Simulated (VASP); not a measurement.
Crystal: CaS (Oldhamite).

```xyz
2
Lattice="0.0000 2.8430 2.8430 2.8430 0.0000 2.8430 2.8430 2.8430 0.0000" Properties=species:S:1:pos:R:3 pbc="T T T"
Ca    0.0000    0.0000    0.0000
S     2.8430    2.8430    2.8430
```

Base run:

| Property | Result |
| --- | --- |
| Program | VASP 6.6.1 |
| Functional | TB-mBJ |
| Potentials or basis | VASP PAW PBE potentials, release 64 (Ca_sv, S) |
| Cutoff | 520 eV |
| k mesh | 8 × 8 × 8 |
| Occupations | gaussian, width 0.02 eV |
| Spin | no spin polarisation |

Its results: band gap on the k mesh 3.42 eV, indirect (least direct gap 4.13 eV).

Q: After a change of settings the same cell gave: band gap on the k mesh 2.79 eV, indirect (least direct gap 3.62 eV). Which change was it?
A. functional from TB-mBJ to r2SCAN
B. functional from TB-mBJ to LDA; potentials or basis from VASP PAW PBE potentials, release 64 (Ca_sv, S) to VASP PAW LDA potentials, release 64 (Ca_sv, S)
C. functional from TB-mBJ to PBEsol

A: A.

Time and hardware: 4 timed runs behind this (inputs of 2 atoms) took 26 s to 1.9 min of wall time each, on one MPI rank of Intel Xeon 6975P-C (Granite Rapids). Among them: LDA band structure, 26 s; r2SCAN band structure, 1.9 min. Each time covers all that its run computed. The hosts were shared, so the times are rough.
